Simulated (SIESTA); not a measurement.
# CoO under changes of volume

One of the cells (11.575 Å³/atom); the others are scaled copies at fixed shape and fractional positions:

```xyz
4
Lattice="3.1976 0.0000 0.0000 -1.5988 2.7692 0.0000 0.0000 0.0000 5.2287" Properties=species:S:1:pos:R:3 pbc="T T T"
Co    0.0000    1.8462    2.6319
Co    0.0000    0.0000    0.0182
O     0.0000    1.8462    4.5571
O     0.0000    0.0000    1.9430
```

Measurements of this composition are mostly on another form, of space group No. 225.

| Quantity | Value |
| --- | --- |
| Program | SIESTA 5.4.2 |
| Functional | LDA |
| Potentials or basis | PseudoDojo 0.4 standard (LDA files) |
| Basis | DZP (energy shift 0.003 Ry; two zetas on semicore shells) |
| Grid cutoff | 800 Ry |
| Energy shift | 0.003 Ry |
| k mesh | 8 × 8 × 4 |
| Occupations | fermi-dirac, width 0.05 eV |
| Spin | collinear spin, ferromagnetic start |
| Starting moments | [2.0, 2.0, 0.0, 0.0] μB |

| volume (Å³/atom) | energy over the lowest point (meV/atom) | pressure (GPa) | moment (μB per cell) | largest force (eV/Å) |
| --- | --- | --- | --- | --- |
| 10.881 | 0.00 | -11.5 | 4.14 | 0.211 |
| 11.112 | ? | ? | ? | ? |
| 11.344 | 32.45 | -12.4 | 5.27 | 0.303 |
| 11.575 | 51.65 | -14.0 | 5.50 | 0.273 |
| 11.807 | 73.08 | -15.7 | 5.65 | 0.254 |
| 12.038 | 97.12 | -17.4 | 5.75 | 0.234 |
| 12.270 | 123.51 | -19.0 | 5.84 | 0.212 |

Question: What does the run at 11.112 Å³/atom give?

Answer: Energy over the lowest point 15.54 meV/atom; pressure -10.7 GPa; moment 5.00 μB per cell; largest force 0.321 eV/Å.

Worked out: A Birch-Murnaghan fit of order 3 (a polynomial in V^(-2/3)) to the other rows has no minimum within the range. It gives 15.28 meV/atom at 11.112 Å³/atom, against the run's 15.54, and -dE/dV = -11.2 GPa, against -10.7. A parabola through the other rows of the moment, of slope 2.16 μB per Å³/atom there, gives 4.73 μB, against the run's 5.00.

Energies are extrapolated to zero smearing.

Caveats: short orbitals over semicore shells can move pressures by several GPa; the basis of atomic orbitals isn't converged, which shifts pressures, moduli and gaps.

Timing: 7 timed runs behind this (LDA single point; inputs of 4 atoms) needed 71 to 90 s of wall time each (median 79 s), on one thread of Intel Xeon 6975P-C (Granite Rapids). Launch command of the longest: `siesta < CoO.fdf > CoO.out 2>&1`. The hosts were shared, so the times are rough.
